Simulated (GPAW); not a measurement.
# ErAg (Pm-3m) in GPAW: convergence with bands over the usual count

Aim: find how far bands over the usual count must go before the results for ErAg settle, at PBE. This setting moves, with any that are tied to it; all else stays.

All numbers are computed with GPAW 26.7.0; they aren't measurements. Logs are shortened: lines on timing, memory, paths and dates and some standing lists are left out, and cuts for length are marked. The log counts tension as positive stress, the text compression.

## 1. The crystal as given

The structure is cubic, space group Pm-3m (No. 221). The conventional cell has a = 3.574 Å, b = 3.574 Å, c = 3.574 Å, α = 90.00°, β = 90.00°, γ = 90.00°. Er (site symmetry m-3m) has 8 Ag at 3.10 Å as nearest neighbours. Around Ag (site symmetry m-3m) lie 8 Er at 3.10 Å.

## 2. With bands over the usual count 0.72

File run.py:

```python
from ase.dft.bandgap import bandgap
from ase.io import read, write
from ase.units import GPa
from gpaw import GPAW, PW

atoms = read('ErAg.xyz')
atoms.set_initial_magnetic_moments([3.0, 0.0])

calc = GPAW(mode=PW(800),
            xc='PBE',
            kpts={'size': (5, 5, 5), 'gamma': True},
            occupations={'name': 'fermi-dirac', 'width': 0.05},
            nbands=26,
            convergence={'density': 1e-05, 'energy': 1e-05},
            maxiter=100,
            txt='gpaw.txt')
atoms.calc = calc
energy = atoms.get_potential_energy()
forces = atoms.get_forces()
stress = atoms.get_stress()
calc.write('gs.gpw')
write('result.traj', atoms)
print(f'Energy: {energy:.6f} eV')
print('Forces (eV/A):')
print(forces.round(4))
print('Stress (GPa):', (stress / GPa).round(3))
print('Moments:', calc.get_magnetic_moments().round(3))
print('Fermi level:', round(calc.get_fermi_level(), 4), 'eV')
print(f'Gap: {bandgap(calc)[0]:.4f} eV, direct: {bandgap(calc, direct=True)[0]:.4f} eV')
```

File ErAg.xyz:

```xyz
2
Lattice="3.5740000000 0.0000000000 0.0000000000 0.0000000000 3.5740000000 0.0000000000 0.0000000000 0.0000000000 3.5740000000" Properties=species:S:1:pos:R:3 pbc="T T T"
Er     1.7870000000      1.7870000000      1.7870000000
Ag     0.0000000000      0.0000000000      0.0000000000
```

Potentials or basis: GPAW PAW data sets (gpaw-data 1.2.1), pw.

Run with:

```bash
OMP_NUM_THREADS=1 python run.py
```

gpaw.txt:

```text
__  _  _
 | _ |_)|_||  |
 |__||  | ||/\| - 26.7.0

Input parameters:
  mode=PW(ecut=800.0),
  convergence={'density': 1e-05, 'energy': 1e-05},
  kpts=MonkhorstPack(size=(5, 5, 5), gamma=True),
  maxiter=100,
  nbands=26,
  occupations=Occupations(name='fermi-dirac', width=0.05),
  xc=XC(name='PBE')

Diagonalizing LCAO Hamiltonian
Converting LCAO to pw mode
   .--------.
  /|        |
 * |        |
 | |   Er   |
 | .--------.
 |/        /
 Ag-------*

Atoms  # Å, Bohr magnetons
|   | symbol |        x |        y |        z |    initial magnetic moments |
|---|--------|----------|----------|----------|-----------------------------|
| 0 |     Er | 1.787000 | 1.787000 | 1.787000 | ( 0.0000,  0.0000,  3.0000) |
| 1 |     Ag | 0.000000 | 0.000000 | 0.000000 | ( 0.0000,  0.0000,  0.0000) |

Unit cell  # Å
| periodic |        x |        y |        z |  lengths |    angles |
|----------|----------|----------|----------|----------|-----------|
|      yes | 3.574000 | 0.000000 | 0.000000 | 3.574000 | 90.000000 |
|      yes | 0.000000 | 3.574000 | 0.000000 | 3.574000 | 90.000000 |
|      yes | 0.000000 | 0.000000 | 3.574000 | 3.574000 | 90.000000 |

Number of symmetries: 48
Symmetry operations  # r_c * U_cc + t_c -> r_c
|    | kind |            matrix            |
|----|------|------------------------------|
|  0 |  E   |  1, 0, 0,  0, 1, 0,  0, 0, 1 |
|  1 |  σ   |  1, 0, 0,  0, 1, 0,  0, 0,-1 |
|  2 |  σ   |  1, 0, 0,  0, 0, 1,  0, 1, 0 |
|  3 |  C4  |  1, 0, 0,  0, 0, 1,  0,-1, 0 |
|  4 |  C4  |  1, 0, 0,  0, 0,-1,  0, 1, 0 |
|  5 |  σ   |  1, 0, 0,  0, 0,-1,  0,-1, 0 |
|  6 |  σ   |  1, 0, 0,  0,-1, 0,  0, 0, 1 |
|  7 |  C2  |  1, 0, 0,  0,-1, 0,  0, 0,-1 |
|  8 |  σ   |  0, 1, 0,  1, 0, 0,  0, 0, 1 |
|  9 |  C2  |  0, 1, 0,  1, 0, 0,  0, 0,-1 |
| 10 |  C3  |  0, 1, 0,  0, 0, 1,  1, 0, 0 |
| 11 |  S6  |  0, 1, 0,  0, 0, 1, -1, 0, 0 |
| 12 |  S6  |  0, 1, 0,  0, 0,-1,  1, 0, 0 |
| 13 |  C3  |  0, 1, 0,  0, 0,-1, -1, 0, 0 |
| 14 |  C4  |  0, 1, 0, -1, 0, 0,  0, 0, 1 |
| 15 |  S4  |  0, 1, 0, -1, 0, 0,  0, 0,-1 |
| 16 |  C3  |  0, 0, 1,  1, 0, 0,  0, 1, 0 |
| 17 |  S6  |  0, 0, 1,  1, 0, 0,  0,-1, 0 |
| 18 |  σ   |  0, 0, 1,  0, 1, 0,  1, 0, 0 |
| 19 |  C4  |  0, 0, 1,  0, 1, 0, -1, 0, 0 |
| 20 |  C2  |  0, 0, 1,  0,-1, 0,  1, 0, 0 |
| 21 |  S4  |  0, 0, 1,  0,-1, 0, -1, 0, 0 |
| 22 |  S6  |  0, 0, 1, -1, 0, 0,  0, 1, 0 |
| 23 |  C3  |  0, 0, 1, -1, 0, 0,  0,-1, 0 |
| 24 |  S6  |  0, 0,-1,  1, 0, 0,  0, 1, 0 |
| 25 |  C3  |  0, 0,-1,  1, 0, 0,  0,-1, 0 |
| 26 |  C4  |  0, 0,-1,  0, 1, 0,  1, 0, 0 |
| 27 |  σ   |  0, 0,-1,  0, 1, 0, -1, 0, 0 |
| 28 |  S4  |  0, 0,-1,  0,-1, 0,  1, 0, 0 |
| 29 |  C2  |  0, 0,-1,  0,-1, 0, -1, 0, 0 |
| 30 |  C3  |  0, 0,-1, -1, 0, 0,  0, 1, 0 |
| 31 |  S6  |  0, 0,-1, -1, 0, 0,  0,-1, 0 |
| 32 |  C4  |  0,-1, 0,  1, 0, 0,  0, 0, 1 |
| 33 |  S4  |  0,-1, 0,  1, 0, 0,  0, 0,-1 |
| 34 |  S6  |  0,-1, 0,  0, 0, 1,  1, 0, 0 |
| 35 |  C3  |  0,-1, 0,  0, 0, 1, -1, 0, 0 |
| 36 |  C3  |  0,-1, 0,  0, 0,-1,  1, 0, 0 |
| 37 |  S6  |  0,-1, 0,  0, 0,-1, -1, 0, 0 |
| 38 |  σ   |  0,-1, 0, -1, 0, 0,  0, 0, 1 |
| 39 |  C2  |  0,-1, 0, -1, 0, 0,  0, 0,-1 |
| 40 |  σ   | -1, 0, 0,  0, 1, 0,  0, 0, 1 |
[... 113 lines left out ...]
  MSR1-Mixer
  Pratt-step length: 0.05
  Maximum mixing coefficient: 0.75
  Old densities: 10
  SVD Regularization: 0.005
  Good broyden scale: 1.0
  Trust region scale: 1.0
  Backstep threshold: 4.0
  History deletion threshold: 6.0
  Fourier metric: weight=20.0, sigma=0.015

occupation numbers:
  Fermi-Dirac:
    width: 0.0500  # eV

poisson solver:
  ecut: 6400.0  # eV

xc functional:
  name: PBE with 2 nearest neighbor stencil

convergence criteria:
- Maximum integral of absolute [dens]ity change: 1e-05 electrons / valence electron
- Maximum [total energy] change in last 3 cyles: 1e-05 eV / valence electron
- Maximum integral of absolute [eigenst]ate change: 4e-08 eV^2 / valence electron
maximum number of iterations: 100

SCF iterations
|iter     | |      energy | eigst |  dens |  magmom |
|---------|-|-------------|-------|-------|---------|
|iter:   1| |  -23.314006 | -0.04 |       |  +2.8284|
|iter:   2| |  -10.051435 | -0.89 | -0.66 |  +2.6989|
|iter:   3| |  -36.061383 | +0.30 | -0.76 |  +2.0712|
|iter:   4| |   -6.814206 | +0.17 | -0.39 |  +2.3034|
|iter:   5| |   -6.448531 | -1.81 | -0.99 |  +2.4060|
|iter:   6| |   -5.959098 | -1.77 | -1.10 |  +2.6269|
|iter:   7| |   -5.942374 | -2.79 | -1.64 |  +2.6557|
|iter:   8| |   -5.934456 | -3.30 | -1.76 |  +2.5020|
|iter:   9| |   -5.939456 | -3.52 | -2.16 |  +2.4851|
|iter:  10| |   -5.934952 | -3.86 | -1.95 |  +2.4212|
|iter:  11| |   -5.935569 | -5.20 | -2.58 |  +2.3815|
|iter:  12| |   -5.936140 | -5.56 | -2.93 |  +2.3676|
|iter:  13| |   -5.936134 | -5.52 | -2.77 |  +2.3472|
|iter:  14| |   -5.936255c| -5.37 | -3.29 |  +2.3190|
|iter:  15| |   -5.936328c| -6.75 | -3.15 |  +2.3195|
|iter:  16| |   -5.936413c| -6.98 | -3.43 |  +2.3170|
|iter:  17| |   -5.936420c| -8.16c| -3.98 |  +2.3169|
|iter:  18| |   -5.936440c| -8.24c| -4.14 |  +2.3164|
|iter:  19| |   -5.936440c| -7.86c| -4.74 |  +2.3165|
|iter:  20| |   -5.936438c| -7.99c| -4.99 |  +2.3167|
|iter:  21| |   -5.936437c| -8.43c| -5.44c|  +2.3168|

Converged in 21 steps
Energy contributions relative to reference atoms: (reference = -500694.656060)

Energy contributions:
  Kinetic:         -46.763643
  Coulomb:          42.143274
  Zero:              0.930011
  External:          0.000000
  Xc:               -2.151511
  Entropy:          -0.189136
  Spinorbit:         0.000000
  ----------------------------
  Free energy:      -6.031004
  Extrapolated:     -5.936437

dipole moment: (-11.315831, -11.315831, -11.315831)  # |e|*Ang

Total magnetic moment: (0.000000, 0.000000, 2.316782)

Local magnetic moments
|        x |        y |         z |
|----------|----------|-----------|
| 0.000000 | 0.000000 |  2.369536 |  # Er   0
| 0.000000 | 0.000000 | -0.014648 |  # Ag   1

Fermi level: 8.833
Eigenvalues  # (at kpt = [0.000, 0.000, 0.000])
| band index |      eig [eV] | occ [0-1] |      eig [eV] | occ [0-1] |
|------------|---------------|-----------|---------------|-----------|
|          0 |       -47.168 |     1.000 |       -47.171 |     1.000 |
|        ... |               |           |               |           |
|         12 |         4.143 |     1.000 |         4.139 |     1.000 |
|         13 |         6.913 |     1.000 |         8.752 |     0.835 |
|         14 |         6.915 |     1.000 |         8.752 |     0.835 |
|         15 |         6.915 |     1.000 |         8.752 |     0.835 |
|         16 |         6.915 |     1.000 |         8.764 |     0.799 |
|         17 |         6.987 |     1.000 |         8.764 |     0.799 |
|         18 |         6.987 |     1.000 |         8.764 |     0.799 |
|         19 |         6.987 |     1.000 |         8.835 |     0.493 |
|         20 |        10.306 |     0.000 |        10.420 |     0.000 |
|         21 |        10.306 |     0.000 |        10.420 |     0.000 |
|         22 |        14.772 |     0.000 |        15.049 |     0.000 |
|         23 |        14.772 |     0.000 |        15.049 |     0.000 |
|         24 |        14.772 |     0.000 |        15.049 |     0.000 |
|         25 |        15.250 |     0.000 |        15.322 |     0.000 |

No gap
No difference between direct/indirect transitions

Forces  # eV/Ang
|        x |        y |        z |
|----------|----------|----------|
| -0.00000 |  0.00000 | -0.00000 |  # Er   0
|  0.00000 | -0.00000 |  0.00000 |  # Ag   1

Stress tensor  # eV/Ang^3
|         x |         y |         z |
|-----------|-----------|-----------|
| -0.031747 |  0.000000 |  0.000000 |
|  0.000000 | -0.031747 |  0.000000 |
|  0.000000 |  0.000000 | -0.031747 |

# Writing to gs.gpw (mode='')
```

Run time: 32 s. Hardware: 1 thread of Intel Xeon Platinum 8488C (Sapphire Rapids), shared host; peak memory 0.21 GiB.

Results:

| Quantity | Value |
| --- | --- |
| Free energy | -6.0310 eV |
| Pressure | 5.1 GPa |
| Band gap on the k mesh | none (metal or under the smearing width) |
| Net moment | 2.32 μB per cell |
| Site moments | Er +2.37; Ag -0.01 μB |

## 3. With bands over the usual count 0.8

run.py: that of step 2 with these lines changed.

```diff
@@ -12,3 +12,3 @@
             occupations={'name': 'fermi-dirac', 'width': 0.05},
-            nbands=26,
+            nbands=29,
             convergence={'density': 1e-05, 'energy': 1e-05},
```

ErAg.xyz is that of step 2.

Potentials or basis: GPAW PAW data sets (gpaw-data 1.2.1), pw.

Run with:

```bash
OMP_NUM_THREADS=1 python run.py
```

It took 37 s on 1 thread of Intel Xeon Platinum 8488C (Sapphire Rapids), shared host; peak memory 0.21 GiB.

The run converged. Its results:

* Free energy: -6.0310 eV
* Pressure: 5.1 GPa
* Band gap on the k mesh: none (metal or under the smearing width)
* Net moment: 2.32 μB per cell
* Site moments: Er +2.37; Ag -0.01 μB

## 4. With bands over the usual count 0.9

run.py: that of step 3 with these lines changed.

```diff
@@ -12,3 +12,3 @@
             occupations={'name': 'fermi-dirac', 'width': 0.05},
-            nbands=29,
+            nbands=33,
             convergence={'density': 1e-05, 'energy': 1e-05},
```

ErAg.xyz is that of step 3.

Run with:

```bash
OMP_NUM_THREADS=1 python run.py
```

Run time: 48 s. Hardware: 1 thread of Intel Xeon Platinum 8488C (Sapphire Rapids), shared host; peak memory 0.22 GiB.

Results (log left out):

```yaml
Free_energy: -6.0310 eV
Pressure: 5.1 GPa
Band_gap_on_the_k_mesh: none (metal or under the smearing width)
Net_moment: 2.32 μB per cell
Site_moments: Er +2.37; Ag -0.01 μB
```

## 5. With bands over the usual count 1

run.py: that of step 4 with these lines changed.

```diff
@@ -12,3 +12,3 @@
             occupations={'name': 'fermi-dirac', 'width': 0.05},
-            nbands=33,
+            nbands=36,
             convergence={'density': 1e-05, 'energy': 1e-05},
```

ErAg.xyz is that of step 4.

Run with:

```bash
OMP_NUM_THREADS=1 python run.py
```

It took 41 s on 1 thread of Intel Xeon Platinum 8488C (Sapphire Rapids), shared host; peak memory 0.22 GiB.

Results (log left out):

```yaml
Free_energy: -6.0310 eV
Pressure: 5.1 GPa
Band_gap_on_the_k_mesh: none (metal or under the smearing width)
Net_moment: 2.32 μB per cell
Site_moments: Er +2.37; Ag -0.01 μB
```

## 6. With bands over the usual count 1.3

run.py: that of step 5 with these lines changed.

```diff
@@ -12,3 +12,3 @@
             occupations={'name': 'fermi-dirac', 'width': 0.05},
-            nbands=36,
+            nbands=47,
             convergence={'density': 1e-05, 'energy': 1e-05},
```

ErAg.xyz is that of step 5.

Potentials or basis: GPAW PAW data sets (gpaw-data 1.2.1), pw.

Run with:

```bash
OMP_NUM_THREADS=1 python run.py
```

Run time: 48 s. Hardware: 1 thread of Intel Xeon Platinum 8488C (Sapphire Rapids), shared host; peak memory 0.23 GiB.

Results (log left out):

| Property | Result |
| --- | --- |
| Free energy | -6.0310 eV |
| Pressure | 5.1 GPa |
| Band gap on the k mesh | none (metal or under the smearing width) |
| Net moment | 2.32 μB per cell |
| Site moments | Er +2.37; Ag -0.01 μB |

## 7. With bands over the usual count 1.7

run.py: that of step 6 with these lines changed.

```diff
@@ -12,3 +12,3 @@
             occupations={'name': 'fermi-dirac', 'width': 0.05},
-            nbands=47,
+            nbands=61,
             convergence={'density': 1e-05, 'energy': 1e-05},
```

ErAg.xyz is that of step 6.

Run with:

```bash
OMP_NUM_THREADS=1 python run.py
```

Run time: 70 s. Hardware: 1 thread of Intel Xeon Platinum 8488C (Sapphire Rapids), shared host; peak memory 0.24 GiB.

It converged, with:

| Property | Result |
| --- | --- |
| Free energy | -6.0310 eV |
| Pressure | 5.1 GPa |
| Band gap on the k mesh | none (metal or under the smearing width) |
| Net moment | 2.32 μB per cell |
| Site moments | Er +2.37; Ag -0.01 μB |

## 8. With bands over the usual count 2.5

run.py: that of step 7 with these lines changed.

```diff
@@ -12,3 +12,3 @@
             occupations={'name': 'fermi-dirac', 'width': 0.05},
-            nbands=61,
+            nbands=90,
             convergence={'density': 1e-05, 'energy': 1e-05},
```

ErAg.xyz is that of step 7.

Run with:

```bash
OMP_NUM_THREADS=1 python run.py
```

Wall time 1.8 min (1 thread of Intel Xeon Platinum 8488C (Sapphire Rapids), shared host); peak memory 0.26 GiB.

The run converged. Its results:

```
Free energy            : -6.0310 eV
Pressure               : 5.1 GPa
Band gap on the k mesh : none (metal or under the smearing width)
Net moment             : 2.32 μB per cell
Site moments           : Er +2.37; Ag -0.01 μB
```

## 9. Result

```tsv
bands over the usual count	energy less the tightest run, at zero smearing (meV/atom)	SCF cycles	CPU time (s)	peak memory (GiB)
0.72	0.00	21	32	0.21
0.8	0.00	21	37	0.21
0.9	0.00	23	48	0.22
1	0.00	20	41	0.22
1.3	0.00	20	48	0.23
1.7	0.00	22	70	0.24
2.5	0.00	23	110	0.26
```

Against the tightest run, the energy stays within 1 meV/atom from 0.72 on. The tightest run that finished is the yardstick and may itself not be fully converged.

Caveats: one-centre terms of the f shell are cut off; the magnetic or orbital state may not be the lowest; spin-orbit coupling is left out, which moves the levels of the heavy elements; without U or exact exchange the f levels are misplaced, which can close gaps and shift moments and volumes.
